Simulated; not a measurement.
## CrAgO2: the effect of functional

CrAgO2:

```xyz
4
Lattice="1.4723 0.8500 6.0866 -1.4723 0.8500 6.0866 0.0000 -1.7001 6.0866" Properties=species:S:1:pos:R:3 pbc="T T T"
Ag    0.0000    0.0000    0.0000
Cr    0.0000    0.0000    9.1299
O     0.0000    0.0000   16.2166
O     0.0000    0.0000    2.0433
```

The cell isn't the ideal one: volume scaled by 0.96.

Alike in all runs:

| Property | Result |
| --- | --- |
| Program | unnamed code |
| Task | single point |
| Potentials or basis | all-electron LAPW, scalar-relativistic |
| Basis error allowed | 0.002 eV/atom |
| k mesh | 10 × 10 × 10 |
| Occupations | fermi-dirac, width 0.05 eV |
| Spin | collinear spin, ferromagnetic start |
| Starting moments | [0.0, 3.0, 0.0, 0.0] μB |

| functional | cutoff | gap on the mesh (eV) | pressure (GPa) | largest force (eV/Å) |
| --- | --- | --- | --- | --- |
| LDA | 383 eV (chosen from the basis error) | 0.34 | -2.6 | 0.61 |
| PBEsol | 384 eV (chosen from the basis error) | 0.51 | 4.0 | 0.51 |
| r2SCAN | 384 eV (chosen from the basis error) | ? | ? | ? |

**Question.** What does the run with functional r2SCAN give?

**Answer.** gap on the mesh 1.47 eV; pressure 8.1 GPa; largest force 0.40 eV/Å.

Caveats: a cell with one magnetic atom can't hold antiferromagnetic order, which such compounds often take.

A k mesh can miss the band edges.

Wall times with 4 atoms in the input: PBEsol single point, 56 s; LDA single point, 57 s; r2SCAN single point, 89 s. They ran on 4 threads of Intel Xeon at 2.7 GHz. Launch command: `dft run input.yaml --threads 4 --pin off --max-ram 12288MiB --backend cpu --events-out ev --progress --plain --runs-dir out`. This isn't a like-for-like benchmark. The hosts were shared with other jobs. The program was a development build.
